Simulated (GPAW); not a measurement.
Ni:

```
CELL_PARAMETERS angstrom
0.00000 1.73757 1.73757
1.73757 0.00000 1.73757
1.73757 1.73757 0.00000
ATOMIC_POSITIONS crystal
Ni 0.00000 0.00000 0.00000
```

| Property | Result |
| --- | --- |
| Program | GPAW 26.7.0 |
| Task | relaxation of cell and atoms |
| Functional | PBE |
| Potentials or basis | GPAW PAW data sets (gpaw-data 1.2.1) |
| Cutoff | 600 eV |
| Basis | pw |
| k mesh | 10 × 10 × 10 |
| Occupations | fermi-dirac, width 0.05 eV |
| Spin | collinear spin, ferromagnetic start |
| Starting moments | [1.0] μB |

At the start: pressure 11.3 GPa; volume 10.49 Å³/atom.

How do energy, volume and symmetry change on relaxing?

Over 3 steps the energy falls by 17.6 meV/atom and the volume is 11.00 Å³/atom (+4.9 %); space group Fm-3m (No. 225, to 0.05 Å); moment 0.73 μB per cell.

Step by step:
| step | energy change (eV) | largest force (eV/Å) | pressure (GPa) | volume (Å³) |
| --- | --- | --- | --- | --- |
| 1 | 0.0000 | 0.0000 | 11.26 | 10.49 |
| 2 | -0.0155 | 0.0000 | 3.66 | 10.83 |
| 3 | -0.0176 | 0.0000 | 0.24 | 11.00 |

Final structure:
```
CELL_PARAMETERS angstrom
0.00000 1.76535 1.76535
1.76535 0.00000 1.76535
1.76535 1.76535 0.00000
ATOMIC_POSITIONS crystal
Ni 0.00000 0.00000 0.00000
```

Caveat: each step starts from the last one's moments, so a moment once lost doesn't come back; the stock nickel data set gives pressures a few GPa off other programs; the real-space grid changes only in steps as the cell moves.

Run time: the PBE cell relaxation behind this took 34 s on one thread of Arm Neoverse V2. The host was shared, so the time is rough.
